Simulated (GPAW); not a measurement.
ZnCdSe2:

```
Cd Se Zn
1.0
     4.15045    0.00000    0.00000
     0.00000    4.15045    0.00000
     0.00000    0.00000    5.96197
Cd Se Zn
1 2 1
Direct
  0.00000 0.00000 0.00000
  0.50000 0.00000 0.27392
  0.00000 0.50000 0.72608
  0.50000 0.50000 0.50000
```

The cell comes from a database or a generator and needn't be the stable form of this composition.

Base run:

- Program: GPAW 26.7.0
- Functional: PBEsol
- Potentials or basis: PAW data sets generated in the run's folder for this functional
- Cutoff: 600 eV
- Basis: pw
- k mesh: 5 × 5 × 4
- Occupations: fermi-dirac, width 0.05 eV
- Spin: no spin polarisation

Its results: band gap on the k mesh 0.66 eV, direct; pressure -1.4 GPa; largest force 0.068 eV/Å.

Q: After a change of settings the same cell gave: band gap on the k mesh 0.72 eV, direct; pressure 4.5 GPa; largest force 0.023 eV/Å. Which change was it?
A. functional from PBEsol to LDA; potentials or basis from PAW data sets generated in the run's folder for this functional to the program's PAW data sets (release 1.2.1) made for this functional
B. functional from PBEsol to BLYP
C. functional from PBEsol to r2SCAN; potentials or basis from PAW data sets generated in the run's folder for this functional to GPAW PAW data sets (gpaw-data 1.2.1)
D. functional from PBEsol to RPBE; potentials or basis from PAW data sets generated in the run's folder for this functional to the program's PAW data sets (release 1.2.1) made for this functional

A: B.

BLYP binds less tightly than PBEsol, so the same cell stands under more pressure.

Runs at the PBE level aren't shown here.

Time and hardware: 6 timed runs behind this (inputs of 4 atoms) took 3.7 to 10 min of wall time each (median 3.9 min), on one thread of Arm Neoverse V1. For example: LDA band structure, 3.7 min; PBEsol band structure, 3.8 min; RPBE band structure, 3.9 min; BLYP band structure, 4.6 min; r2SCAN band structure, 10 min. The times give a sense of scale, and aren't a controlled comparison. The hosts were shared with other jobs.
